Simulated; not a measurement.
Relaxing Cd15Te16Au

These are results of DFT PBEsol, scalar-relativistic, plane waves, PAW, not measurements. Run with 420 eV cutoff, 2×2×2 k-mesh, shifted by half a step, Gaussian smearing of 0.01 eV, collinear spin.

What was changed: Au on a Cd site (Wyckoff letter a), charge +0, atoms relaxed at the host's cell.

Spin-orbit coupling is left out, which matters for the bands and energies of heavy elements.

In a supercell of 32 atoms the defect feels its periodic images, and the cell reads as a metal on the mesh, so a level in the gap can't be told from a carrier in the bands.

Command:

```bash
dft run input.yaml --threads 4 --pin off --max-ram 8192MiB --backend cpu --events-out ev --progress --plain --runs-dir out
```

Input:

```yaml
crystal:
  lattice:
    - [6.4910340231, 6.4910340231, -6.4910340231]
    - [-6.4910340231, -6.4910340231, -6.4910340231]
    - [-6.4910340231, 6.4910340231, 6.4910340231]
  atoms:
    - { symbol: Au, position: [0.238179733, -0.0112692946, 0.7393185358], spin: 0.2 }
    - { symbol: Cd, position: [0.5, 0.75, 0.75] }
    - { symbol: Cd, position: [0.75, 0.5, 0.75] }
    - { symbol: Cd, position: [0.75, 0.0, 0.25] }
    - { symbol: Cd, position: [0.0, 1.0, 0.0] }
    - { symbol: Cd, position: [0.25, 0.75, 0.0] }
    - { symbol: Cd, position: [0.5, 0.5, 0.0] }
    - { symbol: Cd, position: [0.75, 0.25, 0.0] }
    - { symbol: Cd, position: [0.0, 0.25, 0.75] }
    - { symbol: Cd, position: [0.5, 0.0, 0.5] }
    - { symbol: Cd, position: [0.75, 0.75, 0.5] }
    - { symbol: Cd, position: [0.0, 0.75, 0.25] }
    - { symbol: Cd, position: [0.25, 0.5, 0.25] }
    - { symbol: Cd, position: [0.5, 0.25, 0.25] }
    - { symbol: Cd, position: [0.0, 0.5, 0.5] }
    - { symbol: Cd, position: [0.25, 0.25, 0.5] }
    - { symbol: Te, position: [0.253174013, 1.0037059803, -0.0005793595], spin: 0.2 }
    - { symbol: Te, position: [0.5, 0.75, 0.0] }
    - { symbol: Te, position: [0.75, 0.5, 0.0] }
    - { symbol: Te, position: [0.75, 0.0, 0.5] }
    - { symbol: Te, position: [0.0, 1.0, 0.25] }
    - { symbol: Te, position: [0.25, 0.75, 0.25] }
    - { symbol: Te, position: [0.5, 0.5, 0.25] }
    - { symbol: Te, position: [0.75, 0.25, 0.25] }
    - { symbol: Te, position: [0.0, 0.25, 0.0] }
    - { symbol: Te, position: [0.5105739586, 1.0149535049, 0.7613412368], spin: 0.2 }
    - { symbol: Te, position: [0.75, 0.75, 0.75] }
    - { symbol: Te, position: [-0.0049465767, 0.7345435579, 0.4839641467], spin: 0.2 }
    - { symbol: Te, position: [0.25, 0.5, 0.5] }
    - { symbol: Te, position: [0.5, 0.25, 0.5] }
    - { symbol: Te, position: [0.0, 0.5, 0.75] }
    - { symbol: Te, position: [0.2457301162, 0.246693476, 0.7446645864], spin: 0.2 }
  host:
    lattice:
      - [0.0, 3.2455170116, 3.2455170116]
      - [3.2455170116, 0.0, 3.2455170116]
      - [3.2455170116, 3.2455170116, 0.0]
    atoms:
      - { symbol: Cd, position: [0.0, 0.0, 0.0] }
      - { symbol: Te, position: [0.75, 0.75, 0.75] }
basis:
  ecutwfc: 420
  xc_grid: 2
kpoints:
  mp_grid: { grid: [2, 2, 2], shift: [0.5, 0.5, 0.5] }
hamiltonian:
  xc: pbesol
scf:
  occupations: { method: gaussian, width: 0.01 }
output:
  forces: true
  stress: false
  eigenvalues: true
  populations: true
  charged_corrections:
    defect_position: [0.25, 0.0, 0.75]
    epsilon: [[11.971, 0.0, 0.0], [0.0, 11.971, 0.0], [0.0, 0.0, 11.971]]
  write_density: true
  write_potential: true
  elf: true
  volumetric_format: npy
magnetization:
  spin_polarized: true
relax:
  adjacent_minimum: "off"
  f_tol: 0.025
  max_steps: 45
```

F is the free energy.

Steps:

```csv
step,F − F(1) (eV),largest force component (eV/Å)
1,0.0000,1.203
2,-0.3201,0.143
3,-0.3394,0.009
4,-0.3394,0.009
5,-0.3393,0.009
6,-0.3394,0.009
```

Relaxed structure:

```xyz
32
Lattice="6.4910 6.4910 -6.4910 -6.4910 -6.4910 -6.4910 -6.4910 6.4910 6.4910" Properties=species:S:1:pos:R:3 pbc="T T T"
Au   -3.2325    6.4799    3.2524
Cd   -6.5072    3.2242   -3.2638
Cd   -3.2404    6.4868   -3.2464
Cd    3.2510    6.4886   -3.2444
Cd   -6.4667   -6.4786   -6.5125
Cd   -3.2574   -3.2665   -6.5124
Cd    0.0262   -0.0194   -6.4703
Cd    3.2628    3.2248   -6.4731
Cd   -6.4684    3.2613    3.2298
Cd   -0.0169    6.5043    0.0190
Cd   -3.2260    3.2592   -6.5093
Cd   -6.5022   -3.2337   -3.2345
Cd   -3.2412   -0.0030   -3.2459
Cd    0.0248    3.2226   -3.2319
Cd   -6.5032   -0.0146   -0.0177
Cd   -3.2564    3.2622    0.0173
Te   -4.8086   -4.9258   -8.1698
Te   -1.6134   -1.6277   -8.1104
Te    1.6249    1.6209   -8.1119
Te    1.6233    8.1134   -1.6199
Te   -8.1066   -4.8693   -4.8741
Te   -4.8668   -1.6279   -4.8734
Te   -1.6147    1.6214   -4.8718
Te    1.6244    4.8642   -4.8711
Te   -1.6162   -1.6288   -1.6203
Te   -8.1661    1.5669   -4.8155
Te   -4.8668    4.8623   -4.8727
Te   -8.1547   -1.5789   -1.6722
Te   -4.8669    1.6247   -1.6221
Te   -1.6139    4.8615   -1.6216
Te   -8.1076    1.6242    1.6190
Te   -4.8082    4.9175    1.6780
```

The run converged. It took 7.9 min on 4 threads of AMD EPYC 9R45 96-Core Processor (Zen 5), on a shared host, peak memory 7 GiB.